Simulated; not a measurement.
## InAgS₂: where the heat goes in a short trajectory

All numbers below come from an electronic-structure code, DFT PBE, scalar-relativistic, plane waves, PAW. The runs took a 420 eV cutoff, a shifted (0.5, 0.5, 0.5 steps) 2×2×2 mesh and Fermi–Dirac smearing (0.02 eV). The mesh is coarse. No spin polarisation.

16 atoms start on the lattice sites below (V = 380.4 Å³, 1.00 times the source cell's; static pressure 3.57 GPa, largest force component 0.09 eV/Å) with velocities drawn for 200 K; Nosé–Hoover thermostat aiming at the same temperature, fixed cell, 52 steps of 3 fs.

```
In Ag S
1.0
     2.91440   -2.91440    5.59875
     2.91440   -2.91440   -5.59875
     5.82880    5.82880    0.00000
In Ag S
4 4 8
Direct
  0.50000 0.50000 0.00000
  0.00000 0.00000 0.50000
  0.50000 0.00000 0.25000
  0.00000 0.50000 0.75000
  0.00000 0.00000 0.00000
  0.50000 0.50000 0.50000
  0.00000 0.50000 0.25000
  0.50000 0.00000 0.75000
  0.12720 0.87720 0.25220
  0.62720 0.37720 0.75220
  0.62720 0.87720 0.49780
  0.12720 0.37720 0.99780
  0.62280 0.37280 0.24780
  0.12280 0.87280 0.74780
  0.62280 0.87280 0.00220
  0.12280 0.37280 0.50220
```

```csv
t (fs),T (K),kinetic energy (meV/atom),potential energy over the first frame (meV/atom),P with the kinetic part (GPa)
0.0,200,24.2,0.0,3.69
9.0,169,20.5,3.8,3.58
18.0,113,13.6,10.7,3.56
27.0,76,9.2,15.3,3.57
36.0,83,10.1,14.6,3.59
45.0,123,14.9,10.1,3.63
54.0,157,19.0,6.6,3.73
63.0,153,18.6,7.9,3.91
72.0,116,14.1,13.2,4.13
81.0,82,9.9,18.0,4.28
90.0,83,10.1,18.4,4.28
99.0,115,14.0,15.2,4.14
108.0,142,17.2,13.0,3.94
117.0,141,17.1,14.1,3.73
126.0,122,14.8,17.3,3.55
135.0,109,13.3,19.5,3.38
144.0,114,13.8,19.6,3.26
153.0,130,15.8,18.1,3.22
```

T counts 3N − 3 degrees of freedom. Means over every step of the second half, not only the rows shown: T = 116 K, kinetic energy 14.0 meV/atom, potential energy 17.0 meV/atom, P = 3.75 GPa.

**Question.** Does the potential energy follow equipartition for harmonic vibrations?

**Answer.** In a harmonic crystal each vibration holds as much potential as kinetic energy on average, here 14.0 meV/atom. The run has 17.0, a ratio of 1.21. That is near one, as for a crystal vibrating about its sites. So short a run gives a rough mean. T is still well under the temperature that the thermostat aims for.

**Question.** Split the rise of pressure into the kinetic part and the rest. Can a thermal Grüneisen parameter be estimated?

**Answer.** The program counts the kinetic part as N k_B T/V = 0.07 GPa. The pressure lies 0.18 GPa over the static one in all, so the forces add 0.11 GPa. For a harmonic mode with ω ∝ V^(−γ) and an amplitude that scales with the cell, the forces add (2γ − 2/3)U/V, which needs no equipartition; when U equals the kinetic energy K, this and the kinetic part 2K/(3V) sum to the Mie–Grüneisen γE_th/V. With U = N × 17.0 meV, γ = 1/3 + V ΔP_forces/(2U) = 0.83, for harmonic vibrations a mean over the modes weighted by their potential energy, for uniform scaling of the cell (in a layered or otherwise anisotropic crystal this differs from γ under hydrostatic pressure). Most solids fall between 1 and 3, and tetrahedral, framework and layered ones often lower; anharmonic motion and pressure swings in a cell of 16 atoms make this value uncertain by tenths or more. The mean pressure differs by 0.7 GPa between the two halves of this window, worth 3.2 in γ, so slow motion isn't averaged out and the value is a rough guess.

Cost: 1 run of about 4.4 core-minutes (earlier runs that led there not counted), on Intel Xeon 6975P-C (Granite Rapids) (shared hosts).